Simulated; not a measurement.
**LaCl under changes of volume**

One of the cells (33.521 Å³/atom); the others are scaled copies at fixed shape and fractional positions:

```
La Cl
1.0
     2.05130    1.18432    9.19867
    -2.05130    1.18432    9.19867
     0.00000   -2.36864    9.19867
La Cl
2 2
Cartesian
  0.0000 0.0000 21.4970
  0.0000 0.0000 6.0990
  0.0000 0.0000 16.9909
  0.0000 0.0000 10.6051
```

- Program: an electronic-structure code
- Functional: PBE
- Potentials or basis: built-in PAW
- Cutoff: 420 eV (not typed: the program's choice for these potentials)
- k mesh: 8 × 8 × 8
- Occupations: fermi-dirac, width 0.05 eV
- Spin: no spin polarisation

```csv
volume (Å³/atom),energy over the lowest point (meV/atom),pressure (GPa),largest force (eV/Å)
31.510,19.51,2.8,0.547
32.180,?,?,?
32.850,3.39,1.2,0.314
33.521,0.25,0.5,0.216
34.191,0.00,-0.2,0.128
34.862,2.35,-0.8,0.145
35.532,7.07,-1.3,0.228
```

Problem. What does the run at 32.180 Å³/atom give?

Solution. Energy over the lowest point 9.71 meV/atom; pressure 2.0 GPa; largest force 0.423 eV/Å.

Worked out: A Birch-Murnaghan fit of order 3 (a polynomial in V^(-2/3)) to the other rows has its minimum at 33.92 Å³/atom with B0 = V·E''(V) = 33 GPa and B' = 4.0 at fixed shape and positions, which overstates the stiffness. It gives 9.70 meV/atom at 32.180 Å³/atom, against the run's 9.71, and -dE/dV = 1.9 GPa, against 2.0.

Energies are extrapolated to zero smearing.

Run times: 7 timed runs behind this (PBE single point; inputs of 4 atoms) took 8.2 to 13 s of wall time each (median 10 s), on 2 threads of Intel Xeon at 2.7 GHz. Launch command: `dft run input.yaml --threads 2 --pin off --max-ram 5120MiB --backend cpu --events-out ev --progress --plain --runs-dir out`. The hosts were shared with other jobs. The program was a development build.
